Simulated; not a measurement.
**ScAs: what changed settings do**

Aim: change settings of a sound input for ScAs at random, sound and unsound, see how each run ends, and step back from each failure until it runs.

Computed with an electronic-structure code (DFT PBE, scalar-relativistic, plane waves, PAW for the reference; the trials change it, as their inputs show, unless a step's input says otherwise).

6 further runs of the same task are left out: 2 that didn't finish, 4 set aside as unsound or not needed.

## Step 1: The system as given

It takes space group Fm-3m (No. 225, cubic). Conventional cell: a = 5.482 Å, b = 5.482 Å, c = 5.482 Å, α = 90.00°, β = 90.00°, γ = 90.00°. Around Sc (site symmetry m-3m) lie 6 As at 2.74 Å. As (site symmetry m-3m) has 6 Sc at 2.74 Å as nearest neighbours.

As a file:

```cif
data_structure
_symmetry_space_group_name_H-M 'P 1'
_symmetry_Int_Tables_number 1
_cell_length_a 3.8765
_cell_length_b 3.8765
_cell_length_c 3.8765
_cell_angle_alpha 60.000
_cell_angle_beta 60.000
_cell_angle_gamma 60.000
_cell_volume 41.19
loop_
_atom_site_label
_atom_site_type_symbol
_atom_site_fract_x
_atom_site_fract_y
_atom_site_fract_z
_atom_site_occupancy
Sc1 Sc 0.00000 0.00000 0.00000 1
As1 As 0.50000 0.50000 0.50000 1
```

The structure comes from the Materials Project (structure only); it is used as listed.

## Step 2: The reference input

input.yaml

```yaml
crystal:
  lattice:
    - [0.0, 2.7411273886, 2.7411273886]
    - [2.7411273886, 0.0, 2.7411273886]
    - [2.7411273886, 2.7411273886, 0.0]
  atoms:
    - { symbol: Sc, position: [0.0, 0.0, 0.0] }
    - { symbol: As, position: [0.5, 0.5, 0.5] }
basis:
  ecutwfc: 420
kpoints:
  mp_grid: { grid: [8, 8, 8] }
hamiltonian:
  xc: pbe
scf:
  occupations: { method: gaussian, width: 0.1 }
output:
  forces: true
  stress: true
  eigenvalues: true
```

It was run beforehand and gave: -3497.3538 eV/atom at zero smearing, pressure 0.10 GPa, largest force 0.000 eV/Å, no gap on the mesh, in 6 SCF cycles and 2.6 s.

Settings here are deliberately varied, not converged. Energies are extrapolated to zero smearing. Many trials also carry a cap on SCF cycles, which stays when other changes are undone.

## Step 3: Trial 1

input.yaml

```yaml
crystal:
  lattice:
    - [0.0, 2.7411273886, 2.7411273886]
    - [2.7411273886, 0.0, 2.7411273886]
    - [2.7411273886, 2.7411273886, 0.0]
  atoms:
    - { symbol: Sc, position: [0.0, 0.0, 0.0], spin: 0.1 }
    - { symbol: As, position: [0.5, 0.5, 0.5] }
basis:
  ecutwfc: "49 Ry"
kpoints:
  mp_grid: { grid: [4, 4, 4] }
hamiltonian:
  xc: pbe
scf:
  occupations: { method: gaussian, width: 0.1 }
  lower_state_search: "off"
output:
  forces: true
  stress: true
  eigenvalues: true
  populations: true
magnetization:
  spin_polarized: true
```

Started as:

```bash
$ dft run input.yaml --threads 1 --pin off --max-ram 1331MiB --backend cpu --events-out ev --progress --plain --runs-dir out
```

Standard output, cut to the lines that bear on the results:

```text
Warning: RAYON_NUM_THREADS=1 ignored (pool sized by the plan → 1); use --threads N
[...]
Pseudopotentials: kind: paw
Pseudopotential: Sc, paw, valence charge 11, recommended cutoff 420 eV (normal), Sc.paw
Pseudopotential: As, paw, valence charge 15, recommended cutoff 420 eV (normal), As.paw
Functional definition: PBE
[...]
Crystal: 2 atoms, lattice volume = 41.192 Å³
Basis set: ecut = 666.678963026706 eV, 1639 PW (Γ), exchange–correlation on 72×72×72 points (8 copies of the dense FFT grid, shifted against one another)
Bands: 18, of which v1, the nominal top of the filled ones, is band 13 counted from 1 (12 counted from 0)
Symmetry: 48 space group operations
Space group: Fm-3m (ITA 225), of the structure as read, at distance tolerance 3.5e-5 Å
Magnetic group: BNS 225.116 (UNI 1618), of the structure as read, at distance tolerance 3.5e-5 Å
k-points: 8 of 64
[...]
Starting moments: Σ|m| = 0.1 μB on 1 of 2 sites
[...]
SCF iter   1: F=—  HF=-6994.761549 eV  |F-HF|=—  |Δ(HF+E_count)|=         —  Δρ=2.02e-2 (↑1.67e-2 ↓2.02e-2)  dr2=5.03e-1  dr2_m=4.79e-3  M=0.000 μB ∫|m|=0.018 μB  β_m=0.30  ethr=1.92e-3  ⟨swp⟩=1.0  Hψ=1582  notcnv=0
[...]
spin-set hold released at iteration 7 (site moments contracting): the magnetisation degrees of freedom join the quasi-Newton model from the next iteration; the mixer history was flushed
[...]
SCF iter  13: F=-6994.678449 eV  HF=-6994.678449 eV  |F-HF|=5.18e-11  |Δ(HF+E_count)|=   3.17e-9  Δρ=2.45e-7 (↑2.45e-7 ↓1.88e-7)  dr2=5.32e-12  dr2_m=1.73e-11  M=0.000 μB ∫|m|=0.000 μB  ethr=5.60e-12  ⟨swp⟩=1.0  Hψ=840  notcnv=0
WARN: the starting moments were not kept: the SCF closed with an absolute magnetisation of 5.8e-6 μB, where they sum to 0.1 μB in size (1 site). That is at most 0.1 of that sum. Measured as dr2_m measures the in/out step, that magnetisation stands 3.2e-12 eV from none, at or under the [...]
SCF converged after 13 iterations
Magnetization: 0.0000 μB (13.0000 up, 13.0000 down)
Absolute magnetization: 0.0000 μB (∫|ρ↑−ρ↓|, with the PAW one-centre terms)
Spin contamination: 0.0000 ħ² per cell (⟨S²⟩ above its minimum at these occupations)
Per-site moments (μB) at R_I (Å): [(9.923762159288653e-7, 1.1307150477975), (-2.5568020980223032e-6, 1.1307150477975)]
Free energy (F): -6994.678449 eV
[...]
E sigma→0 (E₀):  -6994.678449 eV
Entropy (-TS):   -0.000000 eV (-0.000 meV/atom)
Fermi energy:    10.756482 eV
[...]
--- Forces (eV/Å), atoms counted from 1 ---
  atom   1  Sc    -0.00000000     0.00000000    -0.00000000
  atom   2  As     0.00000000    -0.00000000    -0.00000000
[...]
--- Stress (GPa, compression-positive) ---
        0.288324       0.000000       0.000000
        0.000000       0.288324      -0.000000
       -0.000000      -0.000000       0.288324
  P = ⅓ Tr σ = 0.2883 GPa (2.883 kbar)
--- Band table (eV; the first three rows and the last of 16) ---
  k-point 0 ↑: bands = ["-38.6696", "-23.6582", "-23.6582", "-23.6423", "-23.6423", "-23.6423", "-17.2648", "-17.2648", "-17.2648", "-0.6443", "11.8605", "11.8605", "11.8605", "11.9402", "11.9402", "11.9402", "12.3512", "12.3512"]
[...]
--- Löwdin populations: 2 sites ---
  site symbol       q [e]    m [muB]
     0     Sc     10.2655     0.0000
     1     As     15.6756    -0.0000
  spilling = 0.002266 (of n_electrons = 26.000000)
```

Wall time 5.8 s (1 thread of an x86-64 CPU, shared host); peak memory 0.36 GiB.

The run converges in 13 SCF iterations on 8 irreducible k-points: energy 14.6 meV per atom above the reference, pressure 0.29 GPa, no gap on the mesh, cell moment 0.00 μB. It warns that the count of filled bands differs between k-points; that the starting moments were lost.

## Step 4: Trial 2

Edit input.yaml of step 2 so:

```diff
@@ -11,3 +11,3 @@
 kpoints:
-  mp_grid: { grid: [8, 8, 8] }
+  mp_grid: { grid: [4, 3, 5] }
 hamiltonian:
@@ -16,2 +16,5 @@
   occupations: { method: gaussian, width: 0.1 }
+  mixing: { algorithm: msr1, beta: 0.21 }
+  initial_density: { chi_scale: 0, normalization: atom }
+  max_iter: 20
 output:
```

Started as:

```bash
$ dft run input.yaml --threads 1 --pin off --max-ram 1331MiB --backend cpu --events-out ev --progress --plain --runs-dir out
```

Standard output:

```text
Warning: crystal.symmetry: narrowed to the stabiliser of the k-point mesh — unitary ops 48 → 2; excluded 46 operations that carry a point of the 4×3×5 mesh (shift [0, 0, 0]) off the mesh (the run samples exactly the mesh kpoints.mp_grid names, as under crystal.symmetry.detect: false, and its converged state has the mesh's symmetry, not the crystal's; ε∞, the Born charges and the force constants of a linear response (`dielectric:` by the response, `phonons.method: dfpt`) are averaged over those of the crystal's operations that the state keeps within a tolerance, where `mesh_tensors`, `unaveraged_element` or `gamma_mean_max_change_ev_ang2` stands beside them; a row that `dielectric.field_direction` solves alone is averaged likewise, with nothing beside; a Γ-centred mesh of equal divisions is mapped onto itself by every operation and keeps the whole group, as does a half-shifted one under kpoints.further_shifts: images)
Warning: RAYON_NUM_THREADS=1 ignored (pool sized by the plan → 1); use --threads N
Engine: dft, x86_64-unknown-linux-gnu
Pseudopotentials: kind: paw
Pseudopotential: Sc, paw, valence charge 11, recommended cutoff 420 eV (normal), Sc.paw
Pseudopotential: As, paw, valence charge 15, recommended cutoff 420 eV (normal), As.paw
Functional definition: PBE
  parameter kappa = 0.804
  parameter beta = 0.06672455060314922
  exchange = pbe_x(kappa = kappa, mu = beta*pi^2/3)
  correlation = pbe_c(beta = beta)
Crystal: 2 atoms, lattice volume = 41.192 Å³
Basis set: ecut = 420 eV, 821 PW (Γ), exchange–correlation on 54×54×54 points (8 copies of the dense FFT grid, shifted against one another)
Bands: 17, of which v1, the nominal top of the filled ones, is band 13 counted from 1 (12 counted from 0)
Symmetry: 2 space group operations
k-points: 31 of 60
Non-local potential: Sc, projectors of the file, l = 0: 3, l = 1: 2, l = 2: 3, l = 3: 1
Non-local potential: As, projectors of the file, l = 0: 2, l = 1: 2, l = 2: 3, l = 3: 1
PAW form: soft (Blöchl's): semilocal exchange-correlation on the pseudo side does not see the compensation charge
PAW one-centre angular grid: Sc, 590 points (default); XC on 64 Gauss nodes
PAW one-centre angular grid: As, 590 points (default); XC on 64 Gauss nodes
Initial density: superposition of atomic densities (neutral atoms: chi_scale 0, normalization atom)
Initial wavefunctions: pseudopotential atomic-orbital guess
Functional: x = pbe(κ = 0.804, μ = 0.2195149727645171), c = pbe(β = 0.06672455060314922)
SCF iter   1: F=—  HF=-6994.912605 eV  |F-HF|=—  |Δ(HF+E_count)|=         —  Δρ=4.00e-2  dr2=1.08e0  ethr=3.10e-3  ⟨swp⟩=4.8  Hψ=2183  notcnv=0
preconditioner: auto → none  [insulator: Δε(μ)=0.210 eV  Ē_g=7.525 eV  σ=0.100 eV  W_gap=0.60  n_scr=14 (ndim 8)  ℏωp=16.4 eV  f_vac=0.000  D(μ)=0.56/eV (n_scr^D=0)  ε∞_Penn≈5.7]
SCF iter   2: F=—  HF=-6994.687992 eV  |F-HF|=—  |Δ(HF+E_count)|=   2.25e-1  Δρ=2.11e-2  dr2=2.07e-1  ethr=3.10e-3  ⟨swp⟩=2.0  Hψ=897  notcnv=0
SCF iter   3: F=—  HF=-6994.668620 eV  |F-HF|=—  |Δ(HF+E_count)|=   1.94e-2  Δρ=1.15e-2  dr2=2.96e-2  ethr=7.97e-4  ⟨swp⟩=2.0  Hψ=754  notcnv=0
SCF iter   4: F=—  HF=-6994.678698 eV  |F-HF|=—  |Δ(HF+E_count)|=   1.01e-2  Δρ=3.00e-3  dr2=5.46e-3  ethr=1.14e-4  ⟨swp⟩=3.0  Hψ=1051  notcnv=0
SCF iter   5: F=—  HF=-6994.677398 eV  |F-HF|=—  |Δ(HF+E_count)|=   1.30e-3  Δρ=5.29e-4  dr2=1.27e-4  ethr=2.10e-5  ⟨swp⟩=2.6  Hψ=830  notcnv=0
SCF iter   6: F=—  HF=-6994.677387 eV  |F-HF|=—  |Δ(HF+E_count)|=   1.11e-5  Δρ=1.50e-4  dr2=1.21e-5  ethr=4.88e-7  ⟨swp⟩=2.0  Hψ=783  notcnv=0
SCF iter   7: F=—  HF=-6994.677379 eV  |F-HF|=—  |Δ(HF+E_count)|=   7.50e-6  Δρ=2.33e-5  dr2=1.24e-7  ethr=4.64e-8  ⟨swp⟩=2.1  Hψ=648  notcnv=0
SCF iter   8: F=-6994.677379 eV  HF=-6994.677379 eV  |F-HF|=8.45e-10  |Δ(HF+E_count)|=   3.12e-8  Δρ=2.73e-6  dr2=1.25e-9  ethr=3.85e-10  ⟨swp⟩=5.2  Hψ=1787  notcnv=0
SCF 1 converged in 8 iterations: F = -6994.677379 eV  dr2 = 1.25e-9
SCF converged after 8 iterations
Free energy (F): -6994.677379 eV
Harris-Foulkes:  -6994.677379 eV  (|F-HF|=8.45e-10)
Internal energy: -6994.674871 eV  (E = F + TS)
E sigma→0 (E₀):  -6994.676125 eV
Entropy (-TS):   -0.002509 eV (-1.254 meV/atom)
Fermi energy:    11.074969 eV
--- Per-component energies (eV) ---
  E_band       = -364.725619
  E_kinetic    = 366.430830
  E_local      = -2433.527395  (includes V_loc(G=0)·N_el)
  E_nonlocal   = -589.185515
  E_hartree    = 1193.077939
  E_xc         = -185.440010
  E_vxc        = -210.987549  (∫ρ·V_xc dr)
  E_paw        = -2790.390885  (= ΣΔE_a)
  E_vpaw       = 116.387825  (= ΣTr[D̂ρ^β])
  E_aug_tail   = 0.000018  (compensation charges beyond the density's cutoff)
  E_ewald      = -2555.639852
  E_smearing   = -0.002509  (= −TS)
  E_closure    = -0.000000  (closes the sum)
  Σ components = -6994.677379   (vs F -6994.677379, Δ=0.00e0)
--- Forces (eV/Å), atoms counted from 1 ---
  atom   1  Sc     0.00000000     0.00000000     0.00000000
  atom   2  As     0.00000000     0.00000000     0.00000000
  max |Σ_I F_I| component: 0.00e0 eV/Å
--- Stress (GPa, compression-positive) ---
        0.164234       0.185059       1.146810
        0.185059      -0.697034       0.154455
        1.146810       0.154455       0.629421
  P = ⅓ Tr σ = 0.0322 GPa (0.322 kbar)
--- Band table (eV; the first three rows and the last of 31) ---
  k-point 0: bands = ["-38.6318", "-23.6980", "-23.6935", "-23.6826", "-23.6792", "-23.6757", "-17.2473", "-17.2284", "-17.2130", "-0.6611", "11.8332", "11.8448", "11.8504", "11.9511", "11.9583", "11.9658", "12.3640"]
  k-point 1: bands = ["-38.6294", "-23.6987", "-23.6944", "-23.6823", "-23.6789", "-23.6753", "-17.2741", "-17.2333", "-17.2148", "-0.2111", "9.0772", "10.1596", "10.1722", "12.4170", "12.4269", "12.7161", "14.4657"]
  k-point 2: bands = ["-38.6254", "-23.7000", "-23.6959", "-23.6817", "-23.6783", "-23.6746", "-17.3230", "-17.2359", "-17.2165", "0.7540", "6.5572", "9.1472", "9.1600", "13.2530", "13.2642", "13.4747", "15.6864"]
  k-point 30: bands = ["-38.6227", "-23.6983", "-23.6929", "-23.6820", "-23.6773", "-23.6734", "-17.2875", "-17.2723", "-17.2636", "1.0167", "7.6181", "8.3380", "8.7648", "12.4970", "13.5559", "13.6865", "13.8686"]
```

It took 3.5 s on 1 thread of an x86-64 CPU, shared host; peak memory 0.32 GiB.

The run converges in 8 SCF iterations on 31 irreducible k-points: energy 15.7 meV per atom above the reference, pressure 0.03 GPa, no gap on the mesh. It warns that the mesh lowers the symmetry.

## Step 5: Trial 3

Edit input.yaml of step 2 so:

```diff
@@ -11,3 +11,3 @@
 kpoints:
-  mp_grid: { grid: [8, 8, 8] }
+  mp_grid: { grid: [9, 8, 1], shift: [0.5, 0.5, 0] }
 hamiltonian:
@@ -16,2 +16,5 @@
   occupations: { method: gaussian, width: 0.1 }
+  mixing: { algorithm: msr1, beta: 0.26, ndim: 4, preconditioner: kerker_dos }
+  initial_density: { chi_scale: 0, normalization: atom }
+  max_iter: 62
 output:
```

Started as:

```bash
$ dft run input.yaml --threads 1 --pin off --max-ram 1331MiB --backend cpu --events-out ev --progress --plain --runs-dir out
```

Standard output, cut to the lines that bear on the results:

```text
Warning: crystal.symmetry: narrowed to the stabiliser of the k-point mesh — unitary ops 48 → 4; excluded 44 operations that carry a point of the 9×8×1 mesh (shift [0.5, 0.5, 0]) off the mesh (the run samples exactly the mesh kpoints.mp_grid names, as under crystal.symmetry.detect: false, [...]
Warning: RAYON_NUM_THREADS=1 ignored (pool sized by the plan → 1); use --threads N
[...]
Pseudopotentials: kind: paw
Pseudopotential: Sc, paw, valence charge 11, recommended cutoff 420 eV (normal), Sc.paw
Pseudopotential: As, paw, valence charge 15, recommended cutoff 420 eV (normal), As.paw
Functional definition: PBE
[...]
Crystal: 2 atoms, lattice volume = 41.192 Å³
Basis set: ecut = 420 eV, 821 PW (Γ), exchange–correlation on 54×54×54 points (8 copies of the dense FFT grid, shifted against one another)
Bands: 17, of which v1, the nominal top of the filled ones, is band 13 counted from 1 (12 counted from 0)
Symmetry: 4 space group operations
k-points: 36 of 72
[...]
SCF iter   1: F=—  HF=-6993.370985 eV  |F-HF|=—  |Δ(HF+E_count)|=         —  Δρ=4.32e-2  dr2=1.20e0  ethr=3.10e-3  ⟨swp⟩=4.6  Hψ=2539  notcnv=0
[...]
SCF iter  10: F=-6993.177321 eV  HF=-6993.177321 eV  |F-HF|=1.06e-8  |Δ(HF+E_count)|=   6.31e-8  Δρ=8.89e-6  dr2=3.41e-8  ethr=3.85e-10  ⟨swp⟩=5.0  Hψ=2612  notcnv=0
[...]
SCF converged after 10 iterations
Free energy (F): -6993.177321 eV
[...]
E sigma→0 (E₀):  -6993.175194 eV
Entropy (-TS):   -0.004255 eV (-2.127 meV/atom)
Fermi energy:    11.162076 eV
[...]
--- Forces (eV/Å), atoms counted from 1 ---
  atom   1  Sc    -0.00000000    -0.00000000     0.00000000
  atom   2  As     0.00000000     0.00000000     0.00000000
[...]
--- Stress (GPa, compression-positive) ---
        6.483342      12.097974       0.013314
       12.097974       6.483342      -0.013314
        0.013314      -0.013314       0.367097
  P = ⅓ Tr σ = 4.4446 GPa (44.446 kbar)
--- Band table (eV; the first three rows and the last of 36) ---
  k-point 0: bands = ["-38.3153", "-23.5743", "-23.5610", "-23.5167", "-23.5154", "-23.4981", "-17.0267", "-16.9766", "-16.8017", "-0.5445", "11.0532", "11.4057", "11.5091", "12.1328", "12.5651", "12.5884", "12.6430"]
[...]
```

Run time: 3.9 s. Hardware: 1 thread of an x86-64 CPU, shared host; peak memory 0.32 GiB.

The run converges in 10 SCF iterations on 36 irreducible k-points: energy 766 meV per atom above the reference, pressure 4.44 GPa, no gap on the mesh. It warns that the mesh lowers the symmetry.

## Step 6: Trial 4

input.yaml

```yaml
crystal:
  lattice:
    - [0.0, 2.7411273886, 2.7411273886]
    - [2.7411273886, 0.0, 2.7411273886]
    - [2.7411273886, 2.7411273886, 0.0]
  atoms:
    - { symbol: Sc, position: [0.0, 0.0, 0.0], spin: 0.5 }
    - { symbol: As, position: [0.5, 0.5, 0.5] }
basis:
  ecutwfc: 420
  ecutrho_ratio: 5
kpoints:
  mp_grid: { grid: [8, 8, 8] }
  band_path: { path: ["Γ", KK, X], npoints: 5 }
hamiltonian:
  xc: pbe
scf:
  occupations: { method: gaussian, width: 0.1 }
  lower_state_search: "off"
  max_iter: 92
output:
  forces: true
  stress: true
  eigenvalues: true
  populations: true
magnetization:
  spin_polarized: true
```

Started as:

```bash
$ dft run input.yaml --threads 1 --pin off --max-ram 1331MiB --backend cpu --events-out ev --progress --plain --runs-dir out
```

Standard output:

```text
Error: YAML parse error: error: line 14 column 22: kpoints.band_path.path[1]: unknown high-symmetry label `KK` — for an off-label point use a fractional reciprocal coordinate `[kx, ky, kz]`, each a number such as 0.5 or 1/3
  --> <input>:14:22
   |
12 | kpoints:
13 |   mp_grid: { grid: [8, 8, 8] }
14 |   band_path: { path: ["Γ", KK, X], npoints: 5 }
   |                      ^ kpoints.band_path.path[1]: unknown high-symmetry label `KK` — for an off-label point use a fractional reciprocal coordinate `[kx, ky, kz]`, each a number such as 0.5 or 1/3
15 | hamiltonian:
16 |   xc: pbe
   |
```

It took 0.03 s on 1 thread, shared host; peak memory 0.05 GiB.

The program refuses the input.

## Step 7: Trial 4, with the task set back

Edit input.yaml of step 6 so:

```diff
@@ -13,3 +13,2 @@
   mp_grid: { grid: [8, 8, 8] }
-  band_path: { path: ["Γ", KK, X], npoints: 5 }
 hamiltonian:
```

Started as:

```bash
$ dft run input.yaml --threads 1 --pin off --max-ram 1331MiB --backend cpu --events-out ev --progress --plain --runs-dir out
```

Standard output, cut to the lines that bear on the results:

```text
Warning: RAYON_NUM_THREADS=1 ignored (pool sized by the plan → 1); use --threads N
[...]
Pseudopotentials: kind: paw
Pseudopotential: Sc, paw, valence charge 11, recommended cutoff 420 eV (normal), Sc.paw
Pseudopotential: As, paw, valence charge 15, recommended cutoff 420 eV (normal), As.paw
Functional definition: PBE
[...]
Crystal: 2 atoms, lattice volume = 41.192 Å³
Basis set: ecut = 420 eV, 821 PW (Γ), exchange–correlation on 60×60×60 points (8 copies of the dense FFT grid, shifted against one another)
Bands: 18, of which v1, the nominal top of the filled ones, is band 13 counted from 1 (12 counted from 0)
Symmetry: 48 space group operations
Space group: Fm-3m (ITA 225), of the structure as read, at distance tolerance 3.5e-5 Å
Magnetic group: BNS 225.116 (UNI 1618), of the structure as read, at distance tolerance 3.5e-5 Å
k-points: 29 of 512
[...]
Starting moments: Σ|m| = 0.5 μB on 1 of 2 sites
[...]
WARN: the starting moments were not kept: the SCF closed with an absolute magnetisation of 2.0e-6 μB, where they sum to 0.5 μB in size (1 site). That is at most 0.1 of that sum. Measured as dr2_m measures the in/out step, that magnetisation stands 3.8e-13 eV from none, at or under the [...]
Spin contamination: 0.0000 ħ² per cell (⟨S²⟩ above its minimum at these occupations)
Per-site moments (μB) at R_I (Å): [(-4.676453163939336e-7, 1.1307150477975), (-2.058865478386569e-7, 1.1307150477975)]
Free energy (F): -6994.708395 eV
[...]
E sigma→0 (E₀):  -6994.707583 eV
Entropy (-TS):   -0.001625 eV (-0.812 meV/atom)
Fermi energy:    10.911476 eV
[...]
--- Forces (eV/Å), atoms counted from 1 ---
  atom   1  Sc    -0.00000000     0.00000000     0.00000000
  atom   2  As     0.00000000    -0.00000000    -0.00000000
[...]
--- Stress (GPa, compression-positive) ---
        0.098354      -0.000000       0.000000
       -0.000000       0.098354      -0.000000
        0.000000      -0.000000       0.098354
  P = ⅓ Tr σ = 0.0984 GPa (0.984 kbar)
--- Band table (eV; the first three rows and the last of 58) ---
  k-point 0 ↑: bands = ["-38.6611", "-23.6723", "-23.6723", "-23.6564", "-23.6564", "-23.6564", "-17.2570", "-17.2570", "-17.2570", "-0.6518", "11.8528", "11.8528", "11.8528", "11.9446", "11.9446", "11.9446", "12.3556", "12.3556"]
[...]
--- Löwdin populations: 2 sites ---
  site symbol       q [e]    m [muB]
     0     Sc     10.2761    -0.0000
     1     As     15.6636     0.0000
  spilling = 0.002319 (of n_electrons = 26.000000)
```

It took 9.3 s on 1 thread of an x86-64 CPU, shared host; peak memory 0.35 GiB.

The run converges in 14 SCF iterations on 29 irreducible k-points: the reference's energy to 0.01 meV per atom, pressure 0.10 GPa, no gap on the mesh, cell moment 0.00 μB. It warns that the starting moments were lost.

(Continued in part 2 of 2.)
